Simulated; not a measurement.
# A run on Ni₃Ge that went wrong

Someone meant to compute Ni₃Ge with PBEsol, plane waves and PAW and wrote this input.

```yaml
crystal:
  lattice:
    - [3.5303341067, 0.0, 0.0]
    - [0.0, 3.5303341067, 0.0]
    - [0.0, 0.0, 3.5303341067]
  atoms:
    - { symbol: Ni, position: [0.5, 0.0, 0.5] }
    - { symbol: Ni, position: [0.0, 0.5, 0.5] }
    - { symbol: Ni, position: [0.5, 0.5, 0.0] }
    - { symbol: Ge, position: [0.0, 0.0, 0.0] }
basis:
  ecutwfc: 420
kpoints:
  mp_grid: { grid: [12, 12, 12] }
hamiltonian:
  xc: pbesol
scf:
  occupations: { method: gaussian, width: 0.1 }
  smearing: 0.1
output:
  forces: true
  stress: true
  eigenvalues: true
```

Command:

```bash
dft run input.yaml --threads 1 --pin off --max-ram 2560MiB --backend cpu --events-out ev --progress --plain --runs-dir out
```

The program printed:

```text
Error: YAML parse error: error: line 19 column 3: unknown field `smearing`, expected one of max_iter, algorithm, n_extra_bands, self_checks, convergence, lower_state_search, omitted_lower_state_checks, lower_solution_reach, mixing, occupations, eigensolver, initial_density, exx
  --> <input>:19:3
   |
17 | scf:
18 |   occupations: { method: gaussian, width: 0.1 }
19 |   smearing: 0.1
   |   ^ unknown field `smearing`, expected one of max_iter, algorithm, n_extra_bands, self_checks, convergence, lower_state_search, omitted_lower_state_checks, lower_solution_reach, mixing, occupations, eigensolver, initial_density, exx
20 | output:
21 |   forces: true
   |
```

Task: Name the fault and the cure.

Result: The fault is a key that the program doesn't know. The parser takes only the keys that it knows. The cure is the key removed, its setting being given under the right name.

Mended input, as a difference:

```diff
 scf:
-  smearing: 0.1
```

The mended run converges, with a pressure of -0.99 GPa, no gap.

The mended run took 21 s on 1 thread of Intel(R) Xeon(R) Processor @ 2.50GHz (Skylake/Cascade Lake) (shared host), peak memory 0.43 GiB.